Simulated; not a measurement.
## Axial (c/a) deformation path in CsIO3

All numbers below come from DFT PBE, scalar-relativistic, plane waves, PAW. Settings: plane waves to 420 eV, k-mesh 6×6×6 (Γ-centred), Gaussian smearing 0.05 eV. No spin polarisation. Energies are free energies at this smearing, counted from the undisturbed cell; pressure is positive in compression.

Reference structure (as given, not relaxed at this level; it stands at -2.7 GPa):

```yaml
crystal:
  lattice:
    - [3.30255, 1.90673, 2.69567]
    - [-3.30255, 1.90673, 2.69567]
    - [0.00000, -3.81346, 2.69567]
  atoms:
    - { symbol: Cs, position: [0.31190, 0.31190, 0.31190] }
    - { symbol: I, position: [0.80330, 0.80330, 0.80330] }
    - { symbol: O, position: [0.81170, 0.39860, 0.81170] }
    - { symbol: O, position: [0.81170, 0.81170, 0.39860] }
    - { symbol: O, position: [0.39860, 0.81170, 0.81170] }
```

At fixed volume and fractional coordinates, lengths along (0.000, 0.000, 1.000) are scaled against those across it; ρ is that ratio over its starting value.

```csv
ρ,ΔE (meV/atom),pressure (GPa)
0.800,71.9,-3.4
0.850,19.7,-3.5
0.920,-10.6,-3.2
0.960,-10.5,-3.0
1.000,0.0,-2.7
1.050,25.5,-2.4
1.100,63.0,-2.0
1.200,167.6,-1.3
```

Time and hardware: 8 of the runs behind this (PBE single point; inputs of 5 atoms) took 15 to 16 s of wall time each (median 15 s), on one thread (processor not recorded). Launch command: `dft run input.yaml --threads 1 --pin off --max-ram 1228MiB --backend cpu --events-out ev --progress --plain --runs-dir out`. The program was a development build.
